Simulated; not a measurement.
Working through a relaxation of the ions of RaF2, space group Fm-3m

Program: an electronic-structure code through its Python package.

Typed at the interpreter:
```pycon
>>> import warnings
>>> import dft as az
>>> from ase import Atoms
>>> from ase.neighborlist import neighbor_list
>>> import matplotlib.pyplot as plt
>>> import numpy as np
>>> from pymatgen.core import Lattice, Structure
>>> from pymatgen.io.ase import AseAtomsAdaptor
>>> warnings.simplefilter("ignore", az.DeckWarning)
>>> pmg_structure = Structure(
...     Lattice([[0.0, 3.184, 3.184], [3.184, 0.0, 3.184], [3.184, 3.184, 0.0]]),
...     ["Ra", "F", "F"],
...     [
...         [0.0, 0.0, 0.0],
...         [0.25, 0.25, 0.25],
...         [0.75, 0.75, 0.75],
...     ],
... )
>>> crystal = az.Crystal.from_ase(AseAtomsAdaptor.get_atoms(pmg_structure))
>>> base = (
...     crystal.calculation()
...     .functional("pbe")
...     .basis(60 * az.Ry, xc_grid=3)
...     .kpoints(2)
...     .occupations("fixed")
...     .scf(extra_bands=4)
...     .relax(max_steps=100, max_displacement=0.05, random_displacement=True, displacement_amplitude=0.05, displacement_seed=589)  # relax until the tolerances are met
...     .band_table()  # levels at the mesh points
... )
>>> steps = []
>>> def collect(event):
...     if event["event"] == "relax_step":
...         steps.append(event["data"])
...
>>> out = base.session().plan().execute(on_event=collect)

>>> summary = out.report
>>> sorted(key for key in summary if key.endswith("_ev"))
['band_edges_ev', 'eigenvalues_ev', 'energy_sigma0_ev', 'entropy_ts_ev', 'fermi_energy_ev', 'free_energy_ev', 'gap_by_band_count_ev', 'harris_foulkes_ev', 'internal_energy_ev', 'lagrangian_ev', 'lagrangian_sigma0_ev', 'loop_eigenvalues_ev', 'loop_fermi_energy_ev', 'occupations_fermi_energy_ev', 'residual_norms_ev']
>>> summary["kweights"]
[0.125, 0.125, 0.125, 0.125, 0.125, 0.125, 0.125, 0.125]
>>> summary["free_energy_ev"]
-16980.65913431794
>>> for s in steps:
...     flag = "" if s["accepted"] else "  (rejected)"
...     print("step %2d  E = %.5f eV  largest force component = %.4f eV/A%s" % (s["step"], s["lagrangian_ev"], s["allowed_force_max_ev_ang"], flag))
...
step  1  E = -16980.64305 eV  largest force component = 0.2858 eV/A
step  2  E = -16980.65862 eV  largest force component = 0.0522 eV/A
step  3  E = -16980.65913 eV  largest force component = 0.0007 eV/A
step  4  E = -16980.65913 eV  largest force component = 0.0008 eV/A
>>> first, last = steps[0], steps[-1]
>>> symbols = [site.symbol for site in out.lattice.sites]
>>> print(f"energy gained {first['lagrangian_ev'] - last['lagrangian_ev']:.4f} eV in {len(steps) - 1} steps")
energy gained 0.0161 eV in 3 steps
>>> print("atom   start x y z (A)              end x y z (A)")
atom   start x y z (A)              end x y z (A)
>>> for symbol, a, b in zip(symbols, first["positions_ang"], last["positions_ang"]):
...     print(f"{symbol:3s}", " ".join(f"{v:8.4f}" for v in a), "  ", " ".join(f"{v:8.4f}" for v in b))
...
Ra    0.0100   0.0187  -0.0453      0.0085   0.0010   0.0122
F     1.6064   1.5595   1.6272      1.6004   1.5929   1.6044
F     4.7770   4.7927   4.8231      4.7845   4.7770   4.7884
>>> fig, (top, bottom) = plt.subplots(2, 1, sharex=True, figsize=(4.5, 4))
>>> top.plot([s["lagrangian_ev"] - last["lagrangian_ev"] for s in steps], "o-")
[<matplotlib.lines.Line2D object at 0x...>]
>>> top.set_ylabel("E - E(final) (eV)")
Text(0, 0.5, 'E - E(final) (eV)')
>>> bottom.semilogy([max(s["allowed_force_max_ev_ang"], 1e-6) for s in steps], "s-")
[<matplotlib.lines.Line2D object at 0x...>]
>>> bottom.set(xlabel="step", ylabel="largest force (eV/A)")
[Text(0.5, 0, 'step'), Text(0, 0.5, 'largest force (eV/A)')]
>>> fig.tight_layout()
>>> fig.savefig("relax.png", dpi=100)
>>> final = Atoms(symbols, positions=last["positions_ang"], cell=out.lattice.cell_ang, pbc=True)
>>> i, j, d = neighbor_list("ijd", final, 4.5)
>>> print("neighbours within 1.1 times the shortest distance of each atom (A)")
neighbours within 1.1 times the shortest distance of each atom (A)
>>> for atom in range(len(final)):
...     near = [m for m in np.argsort(d) if i[m] == atom]
...     shell = [m for m in near if d[m] < 1.1 * d[near[0]]]
...     print(f"{symbols[atom]}{atom} ({len(shell)}):", ", ".join(f"{symbols[j[m]]} {d[m]:.3f}" for m in shell))
...
Ra0 (8): F 2.757, F 2.757, F 2.757, F 2.757, F 2.757, F 2.758, F 2.758, F 2.758
F1 (4): Ra 2.757, Ra 2.757, Ra 2.757, Ra 2.758
F2 (4): Ra 2.757, Ra 2.757, Ra 2.758, Ra 2.758
>>> moved = np.linalg.norm(np.array(last["positions_ang"]) - np.array(first["positions_ang"]), axis=1)
>>> print("displacement by atom (A):", " ".join(f"{s}:{d:.3f}" for s, d in zip(symbols, moved)))
displacement by atom (A): Ra:0.060 F:0.041 F:0.039
>>> n_atoms = len(summary["lattice"]["sites"])
>>> print("F =", round(summary["free_energy_ev"], 4), "eV for", n_atoms, "atoms")
F = -16980.6591 eV for 3 atoms
>>> print("E(sigma -> 0) =", round(summary["energy_sigma0_ev"], 4), "eV, TS =", round(summary["entropy_ts_ev"], 5), "eV")
E(sigma -> 0) = -16980.6591 eV, TS = 0.0 eV
>>> print("closed by", summary["closed_by"], "after", summary["n_iterations"], "iterations")
closed by deck_thresholds after 2 iterations
>>> # band edges over the mesh points; the true edges can lie between them
>>> levels = np.array(summary["eigenvalues_ev"])
>>> filled = round(summary["n_electrons"] / 2)
>>> top, bottom = levels[:, filled - 1], levels[:, filled]
>>> print("top of band", filled, "at k =", summary["kpoints_frac"][top.argmax()], f"{top.max():.4f} eV")
top of band 17 at k = [0.0, 0.0, -0.5] 4.6833 eV
>>> print("bottom of band", filled + 1, "at k =", summary["kpoints_frac"][bottom.argmin()], f"{bottom.min():.4f} eV")
bottom of band 18 at k = [0.0, 0.0, 0.0] 10.8595 eV
>>> print(f"gap by band count {bottom.min() - top.max():.3f} eV, least direct gap {(bottom - top).min():.3f} eV")
gap by band count 6.176 eV, least direct gap 6.213 eV
```

These settings explore the input space; cutoff and mesh may be short of convergence. Semilocal gaps usually lie well under measured ones. Under fixed occupations the level called the Fermi level is the highest filled one on the SCF mesh; off the mesh a filled band can lie a little above it. The k-point mesh is coarse, and energy and stress weren't tested for convergence. Energies along a relaxation are free energies. A last row that repeats the one before re-solves the same geometry more tightly. The first row is the displaced cell, and groups found at tight tolerances show what the force threshold leaves of the kick. The starting cell is as deposited in a crystallographic database; the results hold for this polymorph, which needn't be the stable one. Levels are Kohn-Sham eigenvalues on this mesh, without spin-orbit coupling. Finished in 14 s on 1 thread of Arm Neoverse V1 (shared host), peak memory 0.77 GiB.

(A comment or docstring line of the script was reworded after the run, the code is as it ran; lines on the test bed's own set-up are left out of the output.)
